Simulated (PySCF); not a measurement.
Runs of PySCF 2.14.0 on AlP. Symmetry: F-43m, No. 216, cubic system. Conventional cell: a = 5.451 Å, b = 5.451 Å, c = 5.451 Å, α = 90.00°, β = 90.00°, γ = 90.00°. P (site symmetry -43m) is surrounded by 4 Al at 2.36 Å. Al (site symmetry -43m) has 4 P at 2.36 Å as nearest neighbours. 

```csv
task,level,potentials or basis,k mesh,smearing,potentials,conv_tol,max_cycle,exxdiv,coulomb method,mesh quality,gap on the mesh (eV),V0 of scaled cells (Å³/atom),B0 (GPa)
CCSD(T) correlation energy,HF,gth-dzvp/gth-pbe (potentials made for PBE),2 × 2 × 2,fixed,"Al gth-pbe, P gth-pbe",1e-08 Ha,60,ewald,Gaussian density fitting (GDF),coarse,9.12,-,-
MP2 correlation energy,HF,gth-dzvp/gth-pbe (potentials made for PBE),2 × 2 × 2,fixed,"Al gth-pbe, P gth-pbe",1e-08 Ha,60,ewald,Gaussian density fitting (GDF),coarse,9.12,-,-
band structure,PBE,DZVP-MOLOPT-SR/GTH-PBE (potentials made for PBE),7 × 7 × 7,fermi-dirac 0.05 eV,"Al GTH-PBE-q3, P GTH-PBE-q5",1e-07 Ha,60,-,multigrid,not flagged,1.74,-,-
equation of state,PBEsol,DZVP-MOLOPT-SR/GTH-PBE (potentials made for PBE),7 × 7 × 7,fermi-dirac 0.05 eV,"Al GTH-PBE-q3, P GTH-PBE-q5",-,-,-,multigrid,not flagged,-,(a),(b)
equation of state,PBE,DZVP-MOLOPT-SR/GTH-PBE (potentials made for PBE),7 × 7 × 7,fermi-dirac 0.05 eV,"Al GTH-PBE-q3, P GTH-PBE-q5",-,-,-,multigrid,not flagged,-,20.90,82
band structure,r2SCAN,DZVP-MOLOPT-SR/GTH-PBE (potentials made for PBE),7 × 7 × 7,fermi-dirac 0.05 eV,"Al GTH-PBE-q3, P GTH-PBE-q5",1e-07 Ha,60,-,multigrid,not flagged,2.07,-,-
dielectric tensor,PBE,DZVP-MOLOPT-SR/GTH-PBE (potentials made for PBE),7 × 7 × 7,fermi-dirac 0.05 eV,"Al GTH-PBE-q3, P GTH-PBE-q5",1e-07 Ha,60,-,multigrid,not flagged,1.74,-,-
EOM-CCSD ionisation and attachment energies,HF,gth-dzvp/gth-pbe (potentials made for PBE),2 × 2 × 2,fixed,"Al gth-pbe, P gth-pbe",1e-08 Ha,60,ewald,Gaussian density fitting (GDF),coarse,9.12,-,-
```

Alike in all rows: no spin polarisation; cell as given.

Q: Estimate the missing entries.

A: (a) 20.78; (b) 84.

Caveats: some runs use coarse meshes; the basis of atomic orbitals isn't converged, which shifts pressures, moduli and gaps; the potentials were made for another functional, which shifts forces and pressure (some runs); mesh and basis are far too small for converged many-body values: gaps can be off by tenths of an eV to over 1 eV, and much correlation energy is missing (some runs); on so small a mesh gaps with full-range exact exchange can be off by tenths of an eV to over 1 eV (some runs); the mesh misses the band edges, which the band path finds closer together (some runs); meta-GGAs need a finer uniform grid than this (some runs); spectra need much finer meshes, so this one isn't converged (some runs).

Run times: 8 timed runs behind this (inputs of 2 atoms) needed 11 s to 16 min of wall time each (median 3.1 min), on 4 threads of Arm Neoverse V1 or Intel Xeon 6975P-C (Granite Rapids). The hosts were shared with other jobs, which can slow a run.
